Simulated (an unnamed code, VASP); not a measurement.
**GaSb: VASP beside the unnamed code**

Wanted: the spread between two codes on one cell, functional and k mesh. The structure shown is the end of the unnamed-code relaxation below.

Method: plane waves, with VASP 6.6.1 beside it; r2SCAN, in the unnamed code.

### 1. Starting point

It takes space group I-4m2 (No. 119, tetragonal). The conventional cell has a = 4.207 Å, b = 4.207 Å, c = 6.289 Å, α = 90.00°, β = 90.00°, γ = 90.00°. Nearest to Ga lie 4 Sb at 2.63 Å. Nearest to Sb lie 4 Ga at 2.63 Å. Farther neighbours are not listed.

### 2. The unnamed code: relaxation, r2SCAN

The unnamed code runs on its PAW soft_1 files.

This run makes the geometry at which the two programs are then compared.

input.yaml

```yaml
crystal:
  lattice:
    - [0.0, 2.9749807117, 3.1185834935]
    - [2.9749807117, 0.0, 3.1185834935]
    - [2.9749807117, 2.9749807117, 0.0]
  atoms:
    - { symbol: Ga, position: [8.4387e-06, 8.4387e-06, 3.005e-06] }
    - { symbol: Sb, position: [0.7499915613, 0.7499915613, 0.749996995] }
  conventional_axes: [[-1, 1, 1], [1, -1, 1], [1, 1, -1]]
kpoints:
  mp_grid: { grid: [12, 12, 12], shift: [0.5, 0.5, 0.5] }
hamiltonian:
  xc: r2scan
  pseudopotentials: { kind: paw, paw: { folder: soft_1 } }
scf:
  occupations: { method: gaussian, width: 0.02 }
output:
  forces: true
  stress: true
  eigenvalues: true
relax:
  adjacent_minimum: "off"
  f_tol: 0.001
  max_steps: 60
  cell: { stress_tol: 0.01, fix: [a, b, angles] }
```

Run with:

```console
> dft run input.yaml --threads 4 --pin off --max-ram 10240MiB --backend cpu --events-out ev --progress --plain --runs-dir out
```

Numbers of over 12 decimals in the logs are rounded to 6 here.

The program printed:

```text
Engine: dft, x86_64-unknown-linux-gnu
Pseudopotentials: kind: paw
Pseudopotential: Ga, paw, valence charge 13, recommended cutoff 500 eV (meta_gga), soft_1/Ga.paw
Pseudopotential: Sb, paw, valence charge 15, recommended cutoff 500 eV (meta_gga), soft_1/Sb.paw
Functional definition: r2SCAN
  parameter k0 = 0.174
  parameter k1 = 0.065
  parameter a1 = 4.9479
  exchange = r2scan_x(k0 = k0, k1 = k1, a1 = a1)
  correlation = r2scan_c
Crystal: 2 atoms, lattice volume = 55.202 Å³
Basis set: ecut = 500 eV, 1387 PW (Γ), exchange–correlation on 128×128×128 points (64 copies of the dense FFT grid, shifted against one another)
Bands: 18, of which v1, the nominal top of the filled ones, is band 14 counted from 1 (13 counted from 0)
Symmetry: 2 space group operations
Space group: Cm (ITA 8), of the structure as read, at distance tolerance 3.8e-5 Å
k-points: 468 of 1728 (time reversal used)
Non-local potential: Ga, projectors of the file, l = 0: 2, l = 1: 2, l = 2: 3, l = 3: 1
Non-local potential: Sb, projectors of the file, l = 0: 2, l = 1: 2, l = 2: 2, l = 3: 1
PAW form: soft (Blöchl's): semilocal exchange-correlation on the pseudo side does not see the compensation charge
PAW frozen core: Ga, regenerated for the run's functional (the file was generated under x = pbe(κ = 0.804, μ = 0.219515), c = pbe(β = 0.066725))
PAW frozen core: Sb, regenerated for the run's functional (the file was generated under x = pbe(κ = 0.804, μ = 0.219515), c = pbe(β = 0.066725))
PAW one-centre angular grid: Ga, 590 points (default); XC on 160 Gauss nodes
PAW one-centre angular grid: Sb, 590 points (default); XC on 160 Gauss nodes
Initial density: superposition of atomic densities (chi_scale 0.1, normalization cell, long waves kept (reshape's long-wave potential 0.00 eV rms))
Initial wavefunctions: pseudopotential atomic-orbital guess
Functional: x = r2scan, c = r2scan; τ floored in thin density (d = 2e-4 eV/Å³)
iter 1 solved again at ethr=1.74e-3 eV; its pass at ethr=3.10e-3 eV (dr2=4.88e-1 eV) is discarded
SCF iter   1: F=—  HF=-10289.858096 eV  |F-HF|=—  |Δ(HF+E_count)|=         —  Δρ=3.74e-2  dr2=4.87e-1  dr2_τ=5.52e-3  ethr=1.74e-3  ⟨swp⟩=1.0  Hψ=58197  notcnv=0
preconditioner: auto → none  [insulator: Δε(μ)=0.529 eV  Ē_g=15.746 eV  σ=0.020 eV  W_gap=1.00  n_scr=14 (ndim 8)  ℏωp=21.2 eV  f_vac=0.003  D(μ)=0.00/eV (n_scr^D=0)  ε∞_Penn≈2.8]
SCF iter   2: F=—  HF=-10289.887942 eV  |F-HF|=—  |Δ(HF+E_count)|=   2.98e-2  Δρ=1.73e-2  dr2=8.68e-2  dr2_τ=8.96e-4  ethr=1.74e-3  ⟨swp⟩=2.7  Hψ=13153  notcnv=0
SCF iter   3: F=—  HF=-10289.917560 eV  |F-HF|=—  |Δ(HF+E_count)|=   2.96e-2  Δρ=7.44e-3  dr2=2.27e-2  dr2_τ=1.49e-4  ethr=3.10e-4  ⟨swp⟩=2.7  Hψ=15317  notcnv=0
SCF iter   4: F=—  HF=-10289.907472 eV  |F-HF|=—  |Δ(HF+E_count)|=   1.01e-2  Δρ=7.70e-4  dr2=1.55e-4  dr2_τ=5.78e-6  ethr=8.11e-5  ⟨swp⟩=3.0  Hψ=17388  notcnv=0
SCF iter   5: F=—  HF=-10289.907538 eV  |F-HF|=—  |Δ(HF+E_count)|=   6.57e-5  Δρ=3.61e-4  dr2=2.48e-5  dr2_τ=5.36e-7  ethr=5.54e-7  ⟨swp⟩=2.2  Hψ=15140  notcnv=0
SCF iter   6: F=—  HF=-10289.907549 eV  |F-HF|=—  |Δ(HF+E_count)|=   1.07e-5  Δρ=3.84e-5  dr2=5.28e-7  dr2_τ=1.07e-8  ethr=8.86e-8  ⟨swp⟩=2.0  Hψ=14957  notcnv=0
SCF iter   7: F=-10289.907549 eV  HF=-10289.907549 eV  |F-HF|=2.25e-8  |Δ(HF+E_count)|=   1.12e-7  Δρ=1.06e-5  dr2=3.17e-8  dr2_τ=6.60e-10  ethr=3.57e-10  ⟨swp⟩=7.0  Hψ=43937  notcnv=0
SCF 1 converged in 7 iterations: F = -10289.907549 eV  dr2 = 3.17e-8
  greatest PAW one-centre occupation: 0.994 electrons in one spin orbital (limit 2), on the Sb atom at site 1 (counted from 0), in its partial waves of l = 2
relax step   1: F+E_penalty+E_count = -10289.90754887 eV  Δ(F+E_penalty+E_count) = +0.000e0 eV  max|allowed force component| = 1.614e-4 eV/Å  Δτ_max = 0.0000 Å  P = +2.576 GPa  Ω = 55.202 Å³  fix = [a, b, alpha, beta, gamma]  reactions: a +3.439, b +3.439 GPa; alpha +0.002, beta +0.002, gamma +0.003 GPa/rad  (7 SCF iters, dr2 threshold 1.00e-7 eV, accepted)
[...]
relax step   2: F+E_penalty+E_count = -10289.90853440 eV  Δ(F+E_penalty+E_count) = -9.855e-4 eV  max|allowed force component| = 2.540e-4 eV/Å  Δτ_max = 0.0000 Å  P = +1.906 GPa  Ω = 55.779 Å³  energy of the carried Pulay correction = -1.237e-4 eV  fix = [a, b, alpha, beta, gamma]  reactions: a +2.974, b +2.974 GPa; alpha +0.001, beta +0.001, gamma +0.003 GPa/rad  (5 SCF iters, dr2 threshold 2.00e-7 eV, accepted)
[...]
relax step   3: F+E_penalty+E_count = -10289.90864890 eV  Δ(F+E_penalty+E_count) = -1.145e-4 eV  max|allowed force component| = 1.335e-5 eV/Å  Δτ_max = 0.0000 Å  P = +2.045 GPa  Ω = 55.657 Å³  energy of the carried Pulay correction = -9.762e-5 eV  fix = [a, b, alpha, beta, gamma]  reactions: a +3.069, b +3.069 GPa; alpha +0.002, beta +0.002, gamma +0.003 GPa/rad  (4 SCF iters, dr2 threshold 1.31e-7 eV, accepted)
[...]
relax step   4: F+E_penalty+E_count = -10289.90875057 eV  Δ(F+E_penalty+E_count) = -1.017e-4 eV  max|allowed force component| = 1.264e-5 eV/Å  Δτ_max = 0.0000 Å  P = +2.046 GPa  Ω = 55.657 Å³  fix = [a, b, alpha, beta, gamma]  reactions: a +3.070, b +3.070 GPa; alpha +0.002, beta +0.002, gamma +0.003 GPa/rad  stress off target by 5.16e-5 GPa on what of the cell is left free  SCF on the basis re-selected at this cell (its energy is not comparable with the rows above)  (6 SCF iters)
basis re-selected at this cell: Δ(F+E_penalty+E_count) = -1.017e-4 eV, ΔP = +0.002 GPa vs the last step (what re-selecting the basis moved, of the pressure what is left beyond the Pulay correction that the steps carried, after the strain that the cell walked since its last selection, with what the two solves' SCF thresholds leave and, on support functions, any second-order correction that the steps lacked; it is no m [...]
SCF converged after 6 iterations
Free energy (F): -10289.908751 eV
Harris-Foulkes:  -10289.908751 eV  (|F-HF|=1.27e-11)
Internal energy: -10289.908751 eV  (E = F + TS)
E sigma→0 (E₀):  -10289.908751 eV
Fermi energy:    8.422067 eV
--- Per-component energies (eV) ---
  E_band       = -267.475348
  E_kinetic    = 274.418620
  E_local      = -3341.649094  (includes V_loc(G=0)·N_el)
  E_nonlocal   = 299.708002
  E_hartree    = 1718.527156
  E_xc         = -147.544979
  E_vxc        = -152.078043  (∫ρ·V_xc dr)
  E_paw        = -6574.581001  (= ΣΔE_a)
  E_vpaw       = -793.574794  (= ΣTr[D̂ρ^β])
  E_aug_tail   = 0.000077  (compensation charges beyond the density's cutoff)
  E_vtau       = 8.645583  (kinetic-family band-sum trace: ∫τ·v_τ [+ j·A + Jᵃ·Aᵃ] dr)
  E_ewald      = -2518.640524
  E_core_change = -0.147008  (= ΣΔE_core)
  E_smearing   = -0.000000  (= −TS)
  E_closure    = 0.000000  (closes the sum)
  Σ components = -10289.908751   (vs F -10289.908751, Δ=0.00e0)
--- Forces (eV/Å), atoms counted from 1 ---
  atom   1  Ga    -0.00000781    -0.00000781    -0.00001264
  atom   2  Sb     0.00000781     0.00000781     0.00001264
  max |Σ_I F_I| component: 7.86e-10 eV/Å
--- Stress (GPa, compression-positive) ---
        3.069588      -0.003158      -0.001597
       -0.003158       3.069588      -0.001597
       -0.001597      -0.001597      -0.000052
  P = ⅓ Tr σ = 2.0464 GPa (20.464 kbar)
--- Band table (eV; the first three rows and the last of 468) ---
  k-point 0: bands = [... 10 lower, -4.0961, 7.4854, 7.9074, 8.1024, 9.0182, 10.9979, 11.0041, 11.2132]
  k-point 1: bands = [... 10 lower, -3.9888, 6.5266, 7.3995, 8.0546, 9.5486, 11.0880, 11.1073, 11.8852]
  k-point 2: bands = [... 10 lower, -3.7317, 5.0357, 7.0409, 7.8093, 9.5371, 11.4878, 11.6150, 12.8664]
  k-point 467: bands = [... 10 lower, -2.2619, 1.3387, 6.1480, 6.6162, 9.2981, 12.0123, 12.2721, 15.3379]
--- Relaxed structure (3 steps of the walk, 3 accepted, 1 SCFs on fresh bases) ---
  F+E_penalty+E_count = -10289.90875057 eV   max|allowed force component| = 1.264e-5 eV/Å   (the final SCF, on the basis selected at the relaxed cell)
  cell:  # Å, volume = 55.6569 Å³
    - [0, 2.9749807117, 3.144275]
    - [2.9749807117, 0, 3.144275]
    - [2.9749807117, 2.9749807117, 0]
  atoms:
    - { symbol: Ga, position: [8.380049684780061e-6, 8.380049684780064e-6, 1.146923056437987e-6] }
    - { symbol: Sb, position: [0.749992, 0.749992, 0.749999] }
```

Run time: 35 s. Hardware: 4 threads of AMD EPYC 9B45 (Zen 5), shared host; peak memory 1.1 GiB.

[end of part 1 of 3]

[Lines on the potential files, build, host, timing and source positions are cut from VASP's logs without a mark.]

[Logs are printed without paths, hosts, clocks, repeated set-up lines and the standing remarks that a program may print on its own settings, such as how far it seeks lower states.]

[Hosts, paths, dates, database ids (printed as entryN), source tags and the programs' standing remarks are cut or masked in the printed files.]

[VASP runs that did not converge can be left out without a line of their own.]
